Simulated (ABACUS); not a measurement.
**Cr: equation of state with PBEsol**

Crystal: Cr.

```xyz
1
Lattice="-1.4844 1.4844 1.4844 1.4844 -1.4844 1.4844 1.4844 1.4844 -1.4844" Properties=species:S:1:pos:R:3 pbc="T T T"
Cr    0.0000    0.0000    0.0000
```

| Property | Result |
| --- | --- |
| Program | ABACUS 3.10.1 |
| Task | equation of state |
| Functional | PBEsol |
| Potentials or basis | SG15 ONCV 1.2 PBE |
| Cutoff | 1361 eV |
| Density cutoff | 5442 eV |
| Basis | DZP LCAO (the cutoffs set its grid) |
| k mesh | 11 × 11 × 11 |
| Occupations | fermi-dirac, width 0.05 eV |
| Spin | collinear spin, ferromagnetic start |
| Starting moments | [3.0] μB |
| Orbital files | Cr Cr_confined-atom_7au_3s2p2d1f.orb |
| Radial cutoff of the potentials (pseudo_rcut) | 10 bohr |
| SCF threshold on the density | 1e-07 |
| Max SCF steps | 100 |
| Eigensolver | genelpa |
| Mixing | broyden |
| Mixing share | 0.4 |
| Symmetry key | 1 |

```json
{
 "Equilibrium volume": "11.24 Å³/atom (rough: see the caveat)",
 "Bulk modulus": "284 GPa (rough)"
}
```

Energy against volume, from the lowest point:
```
volume (Å³/atom)  energy (meV/atom)
          12.299               0.00
          12.823              80.74
          13.346             181.77
          13.870             298.53
```

All runs of the series together: 43 s on 4 threads of Intel(R) Xeon(R) Platinum 8488C (Sapphire Rapids), with other jobs on the host.

Caveat: the atomic orbitals were generated for these runs and aren't a published set; the minimum lies near or beyond the end of the volumes run; the potentials were made for another functional, which shifts forces and pressure; the basis of atomic orbitals isn't converged, which shifts pressures, moduli and gaps.
